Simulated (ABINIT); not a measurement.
Crystal: InGaP2.

```
CELL_PARAMETERS angstrom
2.02737 1.17050 6.63434
-2.02737 1.17050 6.63434
0.00000 -2.34101 6.63434
ATOMIC_POSITIONS crystal
In 0.49975 0.49975 0.49975
Ga 0.99978 0.99978 0.99978
P 0.37004 0.37004 0.37004
P 0.88043 0.88043 0.88043
```

The cell comes from a database or a generator and needn't be the stable form of this composition.

```yaml
Program: ABINIT 10.8.3 (patched build)
Task: relaxation of cell and atoms
Functional: PBEsol
Potentials_or_basis: JTH PAW PBE v2.0
Cutoff: 599 eV
k_mesh: 5 × 5 × 5
Occupations: fermi-dirac, width 0.05 eV
Spin: no spin polarisation
```

At the start: pressure -2.5 GPa; volume 23.62 Å³/atom.

How do energy, volume and symmetry change on relaxing?

Over 8 steps the energy falls by 7.0 meV/atom and the volume is 22.76 Å³/atom (-3.6 %); space group R3m (No. 160, to 0.05 Å).

The path:
```tsv
step	energy change (eV)	largest force (eV/Å)	pressure (GPa)	volume (Å³)
1	0.0000	0.0524	-2.51	94.46
2	-0.0103	0.0398	-2.02	93.74
3	-0.0276	0.0596	0.11	90.93
4	-0.0277	0.0484	0.00	91.06
5	-0.0278	0.0340	-0.05	91.11
6	-0.0279	0.0137	-0.06	91.11
7	-0.0279	0.0117	-0.02	91.06
8	-0.0279	0.0089	0.00	91.03
```

Final structure:
```cif
data_structure
_symmetry_space_group_name_H-M 'P 1'
_symmetry_Int_Tables_number 1
_cell_length_a 6.9461
_cell_length_b 6.9461
_cell_length_c 6.9461
_cell_angle_alpha 33.519
_cell_angle_beta 33.519
_cell_angle_gamma 33.519
_cell_volume 91.03
loop_
_atom_site_label
_atom_site_type_symbol
_atom_site_fract_x
_atom_site_fract_y
_atom_site_fract_z
_atom_site_occupancy
In1 In 0.49942 0.49942 0.49942 1
Ga1 Ga 0.00002 0.00002 0.00002 1
P1 P 0.37006 0.37006 0.37006 1
P2 P 0.88050 0.88050 0.88050 1
```

Caveat: the PAW data sets were made with another functional, which shifts forces and pressure a little; spin-orbit coupling is left out, which moves the levels of the heavy elements; an odd mesh through Γ misses points on the zone boundary, where band edges often lie.

Timing: the PBEsol cell relaxation behind this (4 atoms in its input) needed 48 min of wall time on one thread of Intel Xeon at 2.5 GHz (Skylake/Cascade Lake). Launch command: `abinit run.abi > log 2>&1`. The host was shared with other jobs.
